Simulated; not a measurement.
# Ti2Sn (P6_3/mmc): relaxation of cell and atoms with r2SCAN

Aim: the relaxation of cell and atoms of Ti2Sn with r2SCAN.

All numbers are computed with an electronic-structure code; they aren't measurements. Logs are shortened: lines on timing, memory, paths and dates and some standing lists are left out, and cuts for length are marked.

### 1 The crystal as given

Symmetry: P6_3/mmc, No. 194, hexagonal system. The conventional cell has a = 4.653 Å, b = 4.653 Å, c = 5.700 Å, α = 90.00°, β = 90.00°, γ = 120.00°. Sn (site symmetry -6m2) is surrounded by 11 Ti at 2.69 to 3.04 Å. Around Ti (site symmetry -3m) lie 8 Ti at 2.85 to 3.04 Å and 6 Sn at 3.04 Å. Ti (site symmetry -6m2) is surrounded by 5 Sn at 2.69 to 2.85 Å and 6 Ti at 3.04 Å.

### 2 Relaxation of cell and atoms, r2SCAN

Input file input.yaml:

```yaml
crystal:
  lattice:
    - [4.653, 0.0, 0.0]
    - [-2.3265, 4.0296162038, 0.0]
    - [0.0, 0.0, 5.7]
  atoms:
    - { symbol: Sn, position: [0.6666666667, 0.3333333333, 0.75] }
    - { symbol: Sn, position: [0.3333333333, 0.6666666667, 0.25] }
    - { symbol: Ti, position: [0.0, 0.0, 0.5] }
    - { symbol: Ti, position: [0.0, 0.0, 0.0] }
    - { symbol: Ti, position: [0.6666666667, 0.3333333333, 0.25] }
    - { symbol: Ti, position: [0.3333333333, 0.6666666667, 0.75] }
hamiltonian:
  xc: r2scan
  pseudopotentials: { kind: paw }
kpoints:
  mp_grid: { grid: [7, 7, 5] }
scf:
  occupations: { method: fermi_dirac, width: 0.05 }
output:
  forces: true
  stress: true
  eigenvalues: true
  write_density: true
  write_potential: true
  elf: true
  volumetric_format: npy
relax:
  f_tol: 0.01
  max_steps: 40
  cell: { stress_tol: 0.05 }
```

Potentials or basis: built-in PAW.

Launch:

```bash
$ dft run input.yaml --threads 2 --pin off --max-ram 5632MiB --backend cpu --events-out ev --progress --plain --runs-dir out
```

Log:

```text
Warning: RAYON_NUM_THREADS=2 ignored (pool sized by the plan → 2); use --threads N
Engine: dft, aarch64-unknown-linux-gnu
Pseudopotentials: kind: paw
Pseudopotential: Sn, paw, valence charge 14, recommended cutoff 500 eV (meta_gga), Sn.paw
Pseudopotential: Ti, paw, valence charge 12, recommended cutoff 500 eV (meta_gga), Ti.paw
Functional definition: r2SCAN
  parameter k0 = 0.174
  parameter k1 = 0.065
  parameter a1 = 4.9479
  exchange = r2scan_x(k0 = k0, k1 = k1, a1 = a1)
  correlation = r2scan_c
Crystal: 6 atoms, lattice volume = 106.874 Å³
Basis set: ecut = 500 eV, 2739 PW (Γ), exchange–correlation on 144×144×180 points (64 copies of the dense FFT grid, shifted against one another)
Bands: 46, of which v1, the nominal top of the filled ones, is band 38 counted from 1 (37 counted from 0)
Symmetry: 24 space group operations
Space group: P63/mmc (ITA 194), of the structure as read, at distance tolerance 4.7e-5 Å
k-points: 24 of 245
Non-local potential: Sn, projectors of the file, l = 0: 2, l = 1: 2, l = 2: 2, l = 3: 2
Non-local potential: Ti, projectors of the file, l = 0: 3, l = 1: 2, l = 2: 3, l = 3: 1
PAW form: soft (Blöchl's): semilocal exchange-correlation on the pseudo side does not see the compensation charge
PAW frozen core: Sn, regenerated for the run's functional (the file was generated under x = pbe(κ = 0.804, μ = 0.2195149727645171), c = pbe(β = 0.06672455060314922))
PAW frozen core: Ti, regenerated for the run's functional (the file was generated under x = pbe(κ = 0.804, μ = 0.2195149727645171), c = pbe(β = 0.06672455060314922))
PAW one-centre angular grid: Sn, 590 points (default); XC on 249 of its mesh's 2787 points in the sphere
PAW one-centre angular grid: Ti, 590 points (default); XC on 160 Gauss nodes
Initial density: superposition of atomic densities (neutral atoms: chi_scale 0, normalization atom), corrected by the library's trained network
Initial wavefunctions: pseudopotential atomic-orbital guess
Functional: x = r2scan, c = r2scan; τ floored in thin density (d = 2e-4 eV/Å³)
SCF iter   1: F=—  HF=-22096.878051 eV  |F-HF|=—  |Δ(HF+E_count)|=         —  Δρ=1.39e-2  dr2=2.22e-1  dr2_τ=5.87e-2  ethr=1.77e-3  ⟨swp⟩=6.7  Hψ=4434  notcnv=0
preconditioner: auto → Resta (q_TF=auto, 2.578 Å⁻¹)  ε∞=4.3  [insulator: Δε(μ)=0.133 eV  Ē_g=13.192 eV  σ=0.050 eV  W_gap=0.58  n_scr=22 (ndim 8)  ℏωp=23.8 eV  f_vac=0.000  D(μ)=1.96/eV (n_scr^D=8)  ε∞_Penn≈4.3]
SCF iter   2: F=—  HF=-22096.979728 eV  |F-HF|=—  |Δ(HF+E_count)|=   1.02e-1  Δρ=3.78e-3  dr2=7.37e-3  dr2_τ=3.31e-3  ethr=2.92e-4  ⟨swp⟩=3.0  Hψ=2438  notcnv=0  defer=10
SCF iter   3: F=—  HF=-22096.983703 eV  |F-HF|=—  |Δ(HF+E_count)|=   3.97e-3  Δρ=2.73e-3  dr2=6.90e-3  dr2_τ=4.89e-4  ethr=9.69e-6  ⟨swp⟩=2.0  Hψ=1434  notcnv=0  defer=10
[... 79 lines left out ...]
  E_hartree    = 2226.142328
  E_xc         = -1123.010903
  E_vxc        = -744.105856  (∫ρ·V_xc dr)
  E_paw        = -12553.683621  (= ΣΔE_a)
  E_vpaw       = -1461.237016  (= ΣTr[D̂ρ^β])
  E_aug_tail   = 0.000368  (compensation charges beyond the density's cutoff)
  E_vtau       = 50.171520  (kinetic-family band-sum trace: ∫τ·v_τ [+ j·A + Jᵃ·Aᵃ] dr)
  E_ewald      = -7627.037488
  E_core_change = 0.456811  (= ΣΔE_core)
  E_smearing   = -0.017221  (= −TS)
  E_closure    = 0.000000  (closes the sum)
  Σ components = -22097.052768   (vs F -22097.052768, Δ=0.00e0)
--- Forces (eV/Å), atoms counted from 1 ---
  atom   1  Sn    -0.00000000     0.00000000     0.00000000
  atom   2  Sn     0.00000000    -0.00000000     0.00000000
  atom   3  Ti     0.00000000    -0.00000000     0.00000000
  atom   4  Ti    -0.00000000     0.00000000     0.00000000
  atom   5  Ti    -0.00000000     0.00000000     0.00000000
  atom   6  Ti     0.00000000    -0.00000000     0.00000000
  max |Σ_I F_I| component: 1.85e-17 eV/Å
--- Stress (GPa, compression-positive) ---
        0.013254       0.000000       0.000000
       -0.000000       0.013254       0.000000
        0.000000       0.000000       0.038771
  P = ⅓ Tr σ = 0.0218 GPa (0.218 kbar)
--- Band table (eV; the first three rows and the last of 24) ---
  k-point 0: bands = ["-44.9847", "-44.9763", "-44.7749", "-44.7183", "-20.3524", "-20.3258", "-20.2185", "-20.2185", "-20.1813", "-20.1666", "-20.1666", "-19.9597", "-19.9597", "-19.9554", "-19.9554", "-19.6822", "-7.5295", "-7.5271", "-7.4755", "-7.4755", "-7.4450", "-7.4450", "-7.4403", "-7.4403", "-7.4230", "-7.4230", "3.8218", "6.9750", "9.8617", "10.9762", "10.9762", "12.3702", "12.3702", "12.9457", "13.2174", "13.2174", "13.3292", "13.3292", "15.4055", "15.4055", "15.6593", "15.9152", "16.5327", "16.5327", "16.8051", "16.8051"]
  k-point 1: bands = ["-44.9837", "-44.9770", "-44.7696", "-44.7238", "-20.3518", "-20.3300", "-20.2134", "-20.2134", "-20.1714", "-20.1714", "-20.1345", "-19.9595", "-19.9595", "-19.9561", "-19.9561", "-19.7310", "-7.5233", "-7.5212", "-7.4720", "-7.4720", "-7.4477", "-7.4477", "-7.4387", "-7.4387", "-7.4244", "-7.4244", "4.0339", "6.4966", "10.2604", "11.0325", "11.0325", "12.0392", "12.0392", "13.0002", "13.4018", "13.4018", "13.4646", "13.4646", "14.8951", "15.5559", "15.5559", "15.9970", "16.5463", "16.5463", "16.7251", "16.7251"]
  k-point 2: bands = ["-44.9814", "-44.9789", "-44.7557", "-44.7382", "-20.3477", "-20.3393", "-20.2002", "-20.2002", "-20.1842", "-20.1842", "-20.0114", "-19.9588", "-19.9588", "-19.9574", "-19.9574", "-19.8574", "-7.5128", "-7.5120", "-7.4637", "-7.4637", "-7.4546", "-7.4546", "-7.4343", "-7.4343", "-7.4286", "-7.4286", "4.6418", "5.5429", "11.1853", "11.2197", "11.2197", "11.5649", "11.5649", "12.3602", "13.5665", "13.5665", "13.6506", "13.6506", "14.7133", "15.5116", "15.9549", "15.9549", "16.4637", "16.4637", "16.5830", "16.5830"]
  k-point 23: bands = ["-44.9776", "-44.9774", "-44.7590", "-44.7398", "-20.3641", "-20.3601", "-20.2106", "-20.2006", "-20.1977", "-20.1775", "-19.9906", "-19.9882", "-19.9670", "-19.9329", "-19.9299", "-19.8461", "-7.5069", "-7.5064", "-7.4628", "-7.4590", "-7.4545", "-7.4535", "-7.4483", "-7.4457", "-7.4426", "-7.4377", "6.0813", "6.2982", "9.4753", "9.5887", "10.3593", "11.0742", "12.3687", "12.4371", "13.8163", "13.9282", "14.0354", "14.1166", "14.6092", "14.6306", "15.1445", "15.2199", "15.7555", "16.0094", "16.1580", "16.2627"]
--- Relaxed structure (4 steps of the walk, 3 accepted, 1 SCFs on fresh bases) ---
  F+E_penalty+E_count = -22097.05276764 eV   max|allowed force component| = 5.474e-17 eV/Å   (the final SCF, on the basis selected at the relaxed cell)
  cell:  # Å, volume = 108.8591 Å³
    - [4.7306794254320135, 1.854612561702037e-34, 0.0]
    - [-2.3653397127160067, 4.096888559584496, 0.0]
    - [0.0, 0.0, 5.616774827052306]
  atoms:
    - { symbol: Sn, position: [0.6666666666666667, 0.33333333333333337, 0.7500000000000001] }
    - { symbol: Sn, position: [0.33333333333333337, 0.6666666666666667, 0.25] }
    - { symbol: Ti, position: [8.593773666955978e-36, 1.991821310386013e-35, 0.5] }
    - { symbol: Ti, position: [1.0737893883727465e-35, 1.9894876005905985e-35, -7.332518367702378e-39] }
    - { symbol: Ti, position: [0.6666666666666667, 0.33333333333333337, 0.25] }
    - { symbol: Ti, position: [0.33333333333333337, 0.6666666666666667, 0.7500000000000001] }
```

rho_z.tsv:

```text
# z_ang	rho[e/angstrom^3]
# format = dft-planar-average/11
# lattice	4.730679425	0.000000000	0.000000000
# lattice	-2.365339713	4.096888560	0.000000000
# lattice	0.000000000	0.000000000	5.616774827
# sites	6
# site	50	2.365339713	1.365629520	4.212581120
# site	50	-0.000000000	2.731259040	1.404193707
# site	22	-0.000000000	0.000000000	2.808387414
# site	22	0.000000000	0.000000000	-0.000000000
# site	22	2.365339713	1.365629520	1.404193707
# site	22	0.000000000	2.731259040	4.212581120
0.000000	6.771549e-1
0.124817	6.544832e-1
0.249634	5.903953e-1
0.374452	5.009481e-1
0.499269	4.174336e-1
0.624086	3.802275e-1
[... 37 lines left out ...]
5.367140	5.903953e-1
5.491958	6.544832e-1
```

Run time: 52 s. Hardware: 2 threads of Arm Neoverse V2, shared host; peak memory 0.71 GiB.

What came out:

| Property | Result |
| --- | --- |
| Free energy | -22097.0528 eV |
| Relaxed volume | 18.14 Å³/atom |
| Relaxed cell | a = 4.731 Å, b = 4.731 Å, c = 5.617 Å, α = 90.00°, β = 90.00°, γ = 120.00° |
| Space group after relaxing (to 0.05 Å) | P6_3/mmc (No. 194) |
| Energy gained by relaxing | 11.2 meV/atom |
| Ionic steps | 4 |
| Pressure after relaxing | 0.0 GPa |

Step by step:
| step | energy change (eV) | largest force (eV/Å) | volume (Å³) |
| --- | --- | --- | --- |
| 1 | 0.0000 | 0.0000 | 106.87 |
| 2 | -0.0657 | 0.0000 | 109.04 |
| 3 | -0.0660 | 0.0000 | 108.86 |
| 4 | -0.0669 | 0.0000 | 108.86 |

Final structure:
```
Sn Ti
1.0
     4.73068    0.00000    0.00000
    -2.36534    4.09689    0.00000
     0.00000    0.00000    5.61677
Sn Ti
2 4
Cartesian
  2.3653 1.3656 4.2126
  0.0000 2.7313 1.4042
  0.0000 0.0000 2.8084
  0.0000 0.0000 0.0000
  2.3653 1.3656 1.4042
  0.0000 2.7313 4.2126
```

Caveat: the plane-wave basis is chosen anew once the cell has moved, so the energies of steps on either side of that aren't comparable; the PAW data sets come from PBE, with cores solved anew for the run's functional, which leaves a small shift of forces and pressure. Zero-point motion and thermal expansion aren't in these numbers.
